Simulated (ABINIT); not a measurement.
Write the native input for ABINIT 10.8.3 (patched build) that does the following.

| Property | Result |
| --- | --- |
| Task | single point |
| Functional | PBEsol |
| Potentials or basis | JTH PAW PBE v2.0 |
| Cutoff | 435 eV |
| k mesh | 9 × 9 × 4 |
| Occupations | fermi-dirac, width 0.05 eV |
| Spin | no spin polarisation |
| Fine-grid cutoff | 870.764 eV |

NbAs2:

```
Nb As
1.0
     4.68400   -1.69800    0.00000
     4.68400    1.69800    0.00000
    -3.83093    0.00000    6.79326
Nb As
2 4
Direct
  0.84521 0.83869 0.80140
  0.14217 0.16487 0.19304
  0.13840 0.13766 0.53146
  0.86707 0.86240 0.47711
  0.59029 0.60320 0.89692
  0.41335 0.40143 0.10442
```

The cell isn't the ideal one: atoms moved at random, drawn with an rms of 0.05 Å.

These files were run (other wordings do the same):

run.abi

```
# Pseudopotentials
pp_dirpath "./"
pseudos "Nb.GGA_PBE-JTH.xml, As.GGA_PBE-JTH.xml"

# Structure
acell 9.4151344357 9.4151344357 14.737974046
rprim
     0.9401328497    -0.3408081936     0.0000000000
     0.9401328497     0.3408081936     0.0000000000
    -0.4912078347     0.0000000000     0.8710424003
ntypat 2
znucl 41 33
natom 6
typat 1 1 2 2 2 2
xred
     0.8452130000     0.8386860000     0.8014040000
     0.1421680000     0.1648700000     0.1930370000
     0.1384010000     0.1376620000     0.5314570000
     0.8670670000     0.8624030000     0.4771070000
     0.5902900000     0.6032030000     0.8969250000
     0.4133470000     0.4014340000     0.1044160000
chkprim 0
chksymtnons 0
tolsym 1.0e-6

# Plane-wave basis
ecut 435.382180 eV
pawecutdg 32.0
pawxcdev 0

# k points
kptopt 1
ngkpt 9 9 4
nshiftk 1
shiftk 0.0 0.0 0.0

# Exchange and correlation
ixc -116133

# Bands and occupations
nband 52
occopt 3
tsmear 0.05 eV

# SCF cycle
nstep 100
tolvrs 1.0e-9

# Output
iomode 3
prtwf 0
prtden 0
prteig 0
prtebands 0
```

Potentials or basis: JTH PAW PBE v2.0.

Run with:

```console
$ mpirun --bind-to none -np 4 abinit run.abi > log 2>&1
```

It gave:

```json
{
 "Pressure": "-1.9 GPa",
 "Largest force": "1.084 eV/Å",
 "Band gap on the k mesh": "none (metal or under the smearing width)",
 "Valence electrons inside the program's atomic spheres": "Nb 10.15, 10.13; As 12.69, 12.67, 12.68"
}
```

Caveat: the PAW data sets were made with another functional, which shifts forces and pressure a little.

Run time: 7.3 min on 4 MPI ranks on Arm Neoverse V2, with other jobs on the host, peak memory 0.92 GiB a rank.
